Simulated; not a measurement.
**BW under changes of volume**

One of the cells (10.376 Å³/atom); the others are scaled copies at fixed shape and fractional positions:

```
W B
1.0
     1.58091   -4.24112    0.00000
     1.58091    4.24112    0.00000
     0.00000    0.00000    3.09513
W B
2 2
Direct
  0.14461 0.85539 0.25000
  0.85539 0.14461 0.75000
  0.43898 0.56102 0.25000
  0.56102 0.43898 0.75000
```

The cell comes from a database or a generator and needn't be the stable form of this composition.

| Property | Result |
| --- | --- |
| Program | unnamed code |
| Functional | r2SCAN |
| Potentials or basis | built-in PAW |
| Cutoff | 500 eV (not typed: the program's choice for these potentials) |
| k mesh | 9 × 9 × 9 |
| Occupations | fermi-dirac, width 0.05 eV |
| Spin | no spin polarisation |

```tsv
volume (Å³/atom)	energy over the lowest point (meV/atom)	pressure (GPa)	largest force (eV/Å)
9.754	41.85	24.0	0.187
9.961	16.91	14.8	0.119
10.169	3.33	6.4	0.055
10.376	0.00	-1.1	0.025
10.584	5.92	-7.9	0.060
10.791	?	?	?
10.999	41.96	-19.5	0.161
```

**Question.** What does the run at 10.791 Å³/atom give?

**Answer.** Energy over the lowest point 20.18 meV/atom; pressure -14.0 GPa; largest force 0.112 eV/Å.

Worked out: A Birch-Murnaghan fit of order 3 (a polynomial in V^(-2/3)) to the other rows has its minimum at 10.34 Å³/atom with B0 = V·E''(V) = 361 GPa and B' = 4.2 at fixed shape and positions, which overstates the stiffness. It gives 20.14 meV/atom at 10.791 Å³/atom, against the run's 20.18, and -dE/dV = -14.0 GPa, against -14.0.

Energies are extrapolated to zero smearing.

Caveats: the PAW data sets come from PBE, with cores solved anew for the run's functional, which leaves a small shift of forces and pressure.

Time and hardware: 7 timed runs behind this (r2SCAN single point; inputs of 4 atoms) took 7.3 to 9.9 s of wall time each (median 7.5 s), on 2 threads of Arm Neoverse V1. Launch command: `dft run input.yaml --threads 2 --pin off --max-ram 5632MiB --backend cpu --events-out ev --progress --plain --runs-dir out`. The hosts were shared, so the times are rough. The program was a development build.
